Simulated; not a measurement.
Input and command of a calculation (plane waves; scalar-relativistic PAW potentials unless the input names others):

```yaml
crystal:
  lattice:
    - [3.5246841211, 0.0, 0.0]
    - [-1.7623420605, 3.0524659892, 0.0]
    - [0.0, 0.0, 6.3537738024]
  atoms:
    - { symbol: Xx, position: [0.33333333, 0.66666667, 0.25] }
    - { symbol: Sr, position: [0.66666667, 0.33333333, 0.75] }
    - { symbol: O, position: [0.0, 0.0, 0.0] }
    - { symbol: O, position: [0.0, 0.0, 0.5] }
basis:
  ecutwfc: 420
kpoints:
  mp_grid: { grid: [9, 9, 6] }
hamiltonian:
  xc: pbe
scf:
  occupations: { method: gaussian, width: 0.02 }
  max_iter: 60
output:
  forces: true
  eigenvalues: true
  stress: true
```

```bash
dft run input.yaml --threads 1 --pin off --max-ram 1331MiB --backend cpu --events-out ev --progress --plain --runs-dir out
```

Q: What is wrong with this input?

A: The program refuses it, because of an unknown element (crystal.atoms[0].symbol: "Sr" → "Xx"). With the sound run's settings it is accepted.

Abridged log:
```
Error: YAML parse error: error: line 7 column 17: `Xx` is not an element symbol (H … Og, case-exact)
 --> <input>:7:17
  |
5 |     - [0.0, 0.0, 6.3537738024]
6 |   atoms:
7 |     - { symbol: Xx, position: [0.33333333, 0.66666667, 0.25] }
  |                 ^ `Xx` is not an element symbol (H … Og, case-exact)
8 |     - { symbol: Sr, position: [0.66666667, 0.33333333, 0.75] }
9 |     - { symbol: O, position: [0.0, 0.0, 0.0] }
  |
```